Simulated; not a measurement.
# Relaxing InSb

Theory: DFT r2SCAN, scalar-relativistic, plane waves, PAW.

The start is a database structure of InSb, space group Cmc2_1 (No. 36).

Input of the last, converged step (default PAW datasets):

```yaml
crystal:
  lattice:
    - [2.312547475, -4.002622895, 0.0]
    - [2.312547475, 4.002622895, 0.0]
    - [0.0, 0.0, 7.6162979]
  atoms:
    - { symbol: In, position: [0.33188154, 0.66811846, 0.48814893] }
    - { symbol: In, position: [0.66811846, 0.33188154, 0.98814893] }
    - { symbol: Sb, position: [0.33449833, 0.66550167, 0.86185107] }
    - { symbol: Sb, position: [0.66550167, 0.33449833, 0.36185107] }
basis:
  ecutwfc: 500
kpoints:
  mp_grid: { grid: [12, 12, 6] }
hamiltonian:
  xc: r2scan
scf:
  occupations: { method: gaussian, width: 0.1 }
output:
  forces: true
  stress: true
  eigenvalues: true
relax:
  adjacent_minimum: "off"
  f_tol: 0.01
  max_steps: 80
  cell: { stress_tol: 0.05 }
```

Launched as:

```bash
dft run input.yaml --threads 1 --pin off --max-ram 2560MiB --backend cpu --events-out ev --progress --plain --runs-dir out
```

It took 5.7 min on 1 thread of Intel(R) Xeon(R) 6975P-C (Granite Rapids), on a shared host, peak memory 1.2 GiB.

The program printed at the end:

```
SCF converged after 4 iterations
Free energy (F): -24222.844827 eV
Harris-Foulkes:  -24222.844827 eV  (|F-HF|=7.28e-12)
Internal energy: -24222.844605 eV  (E = F + TS)
E sigma→0 (E₀):  -24222.844716 eV
Entropy (-TS):   -0.000222 eV (-0.055 meV/atom)
Fermi energy:    6.874825 eV
--- Per-component energies (eV) ---
  E_band       = -579.182565
  E_kinetic    = 897.881966
  E_local      = -6508.021552  (includes V_loc(G=0)·N_el)
  E_nonlocal   = 1462.883647
  E_hartree    = 2800.534748
  E_xc         = -655.158006
  E_vxc        = -417.120353  (∫ρ·V_xc dr)
  E_paw        = -17575.598848  (= ΣΔE_a)
  E_vpaw       = -1644.572866  (= ΣTr[D̂ρ^β])
  E_aug_tail   = 0.000014  (compensation charges beyond the density's cutoff)
  E_vtau       = 28.697012  (kinetic-family band-sum trace: ∫τ·v_τ [+ j·A + Jᵃ·Aᵃ] dr)
  E_ewald      = -4648.309740
  E_core_change = 2.943166  (= ΣΔE_core)
  E_smearing   = -0.000222  (= −TS)
  E_closure    =  0.000000  (closes the sum)
  Σ components = -24222.844827   (vs F -24222.844827, Δ=0.00e0)
--- Forces (eV/Å), atoms counted from 1 ---
  atom   1  In     0.00000000    -0.00081580     0.00051745
  atom   2  In     0.00000000     0.00081580     0.00051745
  atom   3  Sb     0.00000000    -0.00028155    -0.00051763
  atom   4  Sb     0.00000000     0.00028155    -0.00051763
  max |Σ_I F_I| component: 3.56e-7 eV/Å
--- Stress (GPa, compression-positive) ---
        0.013041       0.000000       0.000000
        0.000000      -0.000700       0.000000
        0.000000       0.000000      -0.003376
  P = ⅓ Tr σ = 0.0030 GPa (0.030 kbar)
--- Relaxed structure (3 steps of the walk, 3 accepted, 1 SCFs on fresh bases) ---
  F+E_penalty+E_count = -24222.84482679 eV   max|allowed force component| = 8.158e-4 eV/Å   (the final SCF, on the basis selected at the relaxed cell)
  cell:  # Å, volume = 140.8928 Å³
    - [2.311009, -4.003963, 0.000000]
    - [2.311009, 4.003963, 0.000000]
    - [0.000000, 0.000000, 7.613197]
  atoms:
    - { symbol: In, position: [0.333236, 0.666764, 0.488018] }
    - { symbol: In, position: [0.666764, 0.333236, 0.988018] }
    - { symbol: Sb, position: [0.333450, 0.666550, 0.861982] }
    - { symbol: Sb, position: [0.666550, 0.333450, 0.361982] }
```

Total energies depend on the potentials used, so only differences within one code and one set of settings carry meaning.

The result has space group P6_3mc (No. 186). In is coordinated by 4 Sb at 2.84–2.85 Å; around Sb lie 4 In at 2.84–2.85 Å.

Against the elements it lies at -0.24 eV/atom. Formation energies are uncorrected and refer to the elements' standard structures at the same level.

For metals, differences of a few meV/atom aren't resolved. Spin–orbit coupling is left out.

A structure relaxed within its symmetry needn't be a true minimum.